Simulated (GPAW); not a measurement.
Input of a GPAW 26.7.0 run:

The input run.py:

```python
from ase import Atoms
from ase.dft.bandgap import bandgap
from ase.io import write
from ase.units import GPa
from gpaw import GPAW, PW

atoms = Atoms(['Au', 'Au', 'Nb', 'Nb', 'Nb', 'Nb', 'Nb', 'Nb'],
              cell=[[5.215, 0.0, 0.0],
                    [0.0, 5.215, 0.0],
                    [0.0, 0.0, 5.215]],
              scaled_positions=[[0.5, 0.5, 0.5],
                                [0.0, 0.0, 0.0],
                                [0.0, 0.5, 0.25],
                                [0.0, 0.5, 0.75],
                                [0.5, 0.25, 0.0],
                                [0.75, 0.0, 0.5],
                                [0.5, 0.75, 0.0],
                                [0.25, 0.0, 0.5]],
              pbc=True)

calc = GPAW(mode=PW(1600),
            xc='LDA',
            kpts={'size': (5, 5, 5), 'gamma': True},
            occupations={'name': 'fermi-dirac', 'width': 0.05},
            setups='hgh',
            nbands=-37,
            convergence={'density': 1e-05, 'energy': 1e-05},
            maxiter=150,
            txt='gpaw.txt')
atoms.calc = calc
energy = atoms.get_potential_energy()
forces = atoms.get_forces()
stress = atoms.get_stress()
calc.write('gs.gpw')
write('result.traj', atoms)
print(f'Energy: {energy:.6f} eV')
print('Forces (eV/A):')
print(forces.round(4))
print('Stress (GPa):', (stress / GPa).round(3))
print('Fermi level:', round(calc.get_fermi_level(), 4), 'eV')
print(f'Gap: {bandgap(calc)[0]:.4f} eV, direct: {bandgap(calc, direct=True)[0]:.4f} eV')
```

Potentials or basis: HGH pseudopotentials, pw.

The run is started by

```bash
$ OMP_NUM_THREADS=1 python run.py
```

Task: Estimate the pressure.

Result: -33.6 GPa.

Task: Predict the band gap on the k mesh.

Result: None (metal or under the smearing width).

Caveat: the pressure on the cell as given is tens of GPa; HGH potentials are hard and often keep d shells in the core, so these values are rough. Spin-orbit coupling is left out, which matters for the levels of Au.

Time and hardware: the LDA single point behind this (8 atoms in its input) took 6.7 min of wall time on one thread of Arm Neoverse V1. The host was shared with other jobs.
